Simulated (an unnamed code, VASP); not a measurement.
This is a calculation of TiNi for VASP 6.6.1.

The input INCAR:

```
SYSTEM = TiNi
PREC = Accurate
ENCUT = 520
EDIFF = 1E-7
ISMEAR = -1
SIGMA = 0.05
LREAL = .False.
LASPH = .True.
NELM = 150
ALGO = Normal
ISIF = 2
LWAVE = .False.
LCHARG = .False.
ISPIN = 2
MAGMOM = 1 1
LORBIT = 11
LMAXMIX = 4
GGA = PS
NBANDS = 22
```

File KPOINTS:

```
regular mesh
0
Gamma
  9 9 9
  0 0 0
```

POSCAR

```
TiNi
1.0
    2.9880661300      0.0000000000      0.0000000000
    0.0000000000      2.9880661300      0.0000000000
    0.0000000000      0.0000000000      2.9880661300
Ni Ti
1 1
Direct
   -0.0188650000      0.0012600000     -0.0133620000
    0.5018710000      0.4951510000      0.5095530000
```

Potentials or basis: VASP PAW PBE potentials, release 64 (Ni, Ti_sv).

Launch:

```bash
$ cat potpaw_PBE.64/Ni/POTCAR potpaw_PBE.64/Ti_sv/POTCAR > POTCAR
$ mpirun -np 1 vasp_std > vasp.out
```

**Question.** Set up the same calculation for the unnamed code. Potentials there: unnamed-code PAW.

**Answer.** As run (the cutoff follows the program's own potentials):

The input input.yaml:

```yaml
crystal:
  lattice:
    - [2.98806613, 0.0, 0.0]
    - [0.0, 2.98806613, 0.0]
    - [0.0, 0.0, 2.98806613]
  atoms:
    - { symbol: Ni, position: [-0.018865, 0.00126, -0.013362], spin: 1.0 }
    - { symbol: Ti, position: [0.501871, 0.495151, 0.509553], spin: 1.0 }
hamiltonian:
  xc: pbesol
  pseudopotentials: { kind: paw }
magnetization:
  spin_polarized: true
kpoints:
  mp_grid: { grid: [9, 9, 9] }
scf:
  occupations: { method: fermi_dirac, width: 0.05 }
output:
  forces: true
  stress: true
  eigenvalues: true
```

Potentials or basis: unnamed-code PAW.

Run with:

```bash
$ dft run input.yaml --threads 1 --pin off --max-ram 3584MiB --backend cpu --events-out ev --progress --plain --runs-dir out
```

Both were run:

|  | VASP | unnamed code | unnamed code less VASP |
| --- | --- | --- | --- |
| gap on the k mesh at the Fermi level (eV) | none | none | - |
| pressure (GPa) | -2.7 | -2.6 | +0.10 |
| largest component of the traceless stress (GPa) | 0.13 | 0.11 | -0.023 |
| rms of the force components (eV/Å) | 0.218 | 0.220 | +0.0013 |
| net moment per atom (μB) | 0.00 | 0.00 | -0.001 |

Atom by atom the forces differ by 0.001 eV/Å (rms over components). A gap of «none» marks a metal or a gap that the smearing closes. The two sets of potentials don't hold the same shells in valence.

Caveats: the PAW data sets were made with another functional, which shifts forces and pressure a little (VASP); the PAW data sets come from PBE, with cores solved anew for the run's functional, which leaves a small shift of forces and pressure (unnamed code); the starting moments weren't kept (unnamed code).

How long it took:

- unnamed code: 58 s of wall time on 1 thread of an Intel Xeon at 2.3 GHz, started by `dft run input.yaml --threads 1 --pin off --max-ram 3584MiB --backend cpu --events-out ev --progress --plain --runs-dir out`.

Each time is that of a single run on a shared host, so it is rough. A run may also have computed things that aren't shown. The unnamed code was a development build. These times show the scale of the cost.
